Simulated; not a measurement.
Li2Se: Te on a Se site

Theory: DFT PBE, scalar-relativistic, plane waves, PAW. (420 eV cutoff, 2×2×2 k-mesh, shifted by half a step, Gaussian smearing of 0.01 eV, collinear spin in charge +1, -1 alone)

Host crystal, relaxed:

```
CELL_PARAMETERS angstrom
0.00000 3.00306 3.00306
3.00306 0.00000 3.00306
3.00306 3.00306 0.00000
ATOMIC_POSITIONS crystal
Li 0.75000 0.75000 0.75000
Li 0.25000 0.25000 0.25000
Se 0.00000 0.00000 0.00000
```

Supercell of 48 atoms, rows in host cell vectors: 1 1 -3; -3 1 1; 1 1 1. Atoms relax at the host's cell, keeping the symmetry that the supercell leaves at the site. The cell is small, so energies carry finite-size errors of tenths of an eV. The host's Kohn–Sham gap is 2.98 eV. Atoms are taken from and returned to the elements' standard states. Charged cells are corrected for image charges with the computed static dielectric tensor (mean 8.2) and aligned with the host's potential at far atoms (alignment terms reach 0.14 eV; the program doubts the alignment in some charges, where it is up to 0.14 eV). No band-filling term is added, and the Fermi level counts from the host's valence band top.

Spin-orbit coupling is left out, which matters for the bands and energies of heavy elements. Starting moments were lost in some runs.

Defect: Te on a Se site at (0.000, 0.000, 0.000) of the host cell.

(1) What is the formation energy of the neutral defect?

(2) Does the neutral defect carry a moment, and how do its surroundings relax?

(3) Charges +1, 0, -1 were computed. Which is stable where in the gap?

Answers

(1) 0.86 eV.

(2) The neutral run had no spin polarisation, so a moment wasn't tested. The nearest neighbours before are 8 Li at 2.60 Å; after relaxation the atoms near the site are 8 Li at 2.71 Å; the largest move is 0.11 Å.

(3) Among the charges computed the stable one is 0 at the valence band top and stays so across the gap. In charge +1, -1 the extra carrier would gain by moving to a band edge of the host, so it isn't bound in the gap. In charge +1, -1 the cell has partly filled bands: a level of the defect may be part filled, the carrier may sit in the host's bands, or levels may cross between the k points, so transitions that involve it are doubtful. Levels between neighbouring charges: (+1/0) -0.30 eV, (0/-1) 3.56 eV.

Timing: 7 of the runs behind this took 3.3 to 97 s of wall time each (median 11 s), on 1 to 4 threads of Arm Neoverse V1 (where recorded). Of these: PBE single point, 11 s on 4 threads; PBE relaxation (3 runs), 43 to 97 s each on 4 threads. Launch command of the longest: `dft run input.yaml --threads 4 --pin off --max-ram 6144MiB --backend cpu --events-out ev --progress --plain --runs-dir out`. The times give a sense of scale, and aren't a controlled comparison. Some machines were shared, and the program was a development build.
